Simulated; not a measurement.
**WN2 under changes of volume**

One of the cells (9.578 Å³/atom); the others are scaled copies at fixed shape and fractional positions:

```
CELL_PARAMETERS angstrom
2.91641 0.00000 0.00000
-1.45821 2.52569 0.00000
0.00000 0.00000 3.90111
ATOMIC_POSITIONS crystal
W 0.66667 0.33333 0.50000
N 0.00000 0.00000 0.18175
N 0.00000 0.00000 0.81825
```

The cell comes from a database or a generator and needn't be the stable form of this composition.

```yaml
Program: an electronic-structure code
Functional: PBE
Potentials_or_basis: built-in PAW
Cutoff: "420 eV (not typed: the program's choice for these potentials)"
k_mesh: 10 × 10 × 7
Occupations: fermi-dirac, width 0.05 eV
Spin: no spin polarisation
```

```csv
volume (Å³/atom),energy over the lowest point (meV/atom),pressure (GPa),gap on the mesh (eV),largest force (eV/Å)
9.004,57.35,30.1,1.72,0.315
9.195,27.43,20.2,1.69,0.215
9.387,8.69,11.3,1.65,0.123
9.578,0.00,3.3,1.57,0.038
9.770,?,?,?,?
9.962,8.83,-10.2,1.43,0.113
10.153,24.61,-16.0,1.37,0.180
```

What does the run at 9.770 Å³/atom give?

Energy over the lowest point 0.38 meV/atom; pressure -3.8 GPa; gap on the mesh 1.50 eV; largest force 0.040 eV/Å.

Worked out: A Birch-Murnaghan fit of order 3 (a polynomial in V^(-2/3)) to the other rows has its minimum at 9.67 Å³/atom with B0 = V·E''(V) = 363 GPa and B' = 4.4 at fixed shape and positions, which overstates the stiffness. It gives 0.34 meV/atom at 9.770 Å³/atom, against the run's 0.38, and -dE/dV = -3.8 GPa, against -3.8. A parabola through the other rows of the gap, of slope -3.52 eV per unit of ln V there, gives 1.51 eV, against the run's 1.50.

Energies are extrapolated to zero smearing.

Caveats: odd divisions of the mesh miss points on the zone boundary, where band edges often lie, so the gap on the mesh can be too wide; spin-orbit coupling is left out, which moves the levels of the heavy elements.

A mesh can miss the band edges.

Cost: 7 timed runs behind this (PBE single point; inputs of 3 atoms) took 1.1 to 1.6 s of wall time each (median 1.2 s), on 2 threads of Arm Neoverse V2. Launch command: `dft run input.yaml --threads 2 --pin off --max-ram 5120MiB --backend cpu --events-out ev --progress --plain --runs-dir out`. The hosts were shared, and the program was a development build.
